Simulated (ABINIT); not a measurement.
The system is YTe.

```
Te Y
1.0
     0.00000    3.04000    3.04000
     3.04000    0.00000    3.04000
     3.04000    3.04000    0.00000
Te Y
1 1
Direct
  0.00000 0.00000 0.00000
  0.50000 0.50000 0.50000
```

| Item | Value |
| --- | --- |
| Program | ABINIT 10.8.3 (patched build) |
| Task | relaxation of cell and atoms |
| Functional | LDA |
| Potentials or basis | JTH PAW LDA v2.0 |
| Cutoff | 435 eV |
| k mesh | 6 × 6 × 6 |
| Occupations | fermi-dirac, width 0.05 eV |
| Spin | no spin polarisation |

At the start: pressure -1.8 GPa; volume 28.09 Å³/atom.

Q: How do energy, volume and symmetry change on relaxing?

A: Over 4 steps the energy falls by 4.0 meV/atom and the volume is 27.39 Å³/atom (-2.5 %); space group Fm-3m (No. 225, to 0.05 Å).

Step by step:
| step | energy change (eV) | largest force (eV/Å) | pressure (GPa) | volume (Å³) |
| --- | --- | --- | --- | --- |
| 1 | 0.0000 | 0.0000 | -1.77 | 56.19 |
| 2 | -0.0030 | 0.0000 | -1.41 | 55.89 |
| 3 | -0.0079 | 0.0000 | 0.04 | 54.75 |
| 4 | -0.0080 | 0.0000 | 0.00 | 54.78 |

Final structure:
```cif
data_structure
_symmetry_space_group_name_H-M 'P 1'
_symmetry_Int_Tables_number 1
_cell_length_a 4.2630
_cell_length_b 4.2630
_cell_length_c 4.2630
_cell_angle_alpha 60.000
_cell_angle_beta 60.000
_cell_angle_gamma 60.000
_cell_volume 54.78
loop_
_atom_site_label
_atom_site_type_symbol
_atom_site_fract_x
_atom_site_fract_y
_atom_site_fract_z
_atom_site_occupancy
Te1 Te 0.00000 0.00000 0.00000 1
Y1 Y 0.50000 0.50000 0.50000 1
```

Time and hardware: the LDA cell relaxation behind this (2 atoms in its input) took 14 s of wall time on one thread of AMD EPYC 9R45 (Zen 5). The command was `abinit run.abi > log 2>&1`. The host was shared with other jobs, which can slow a run.
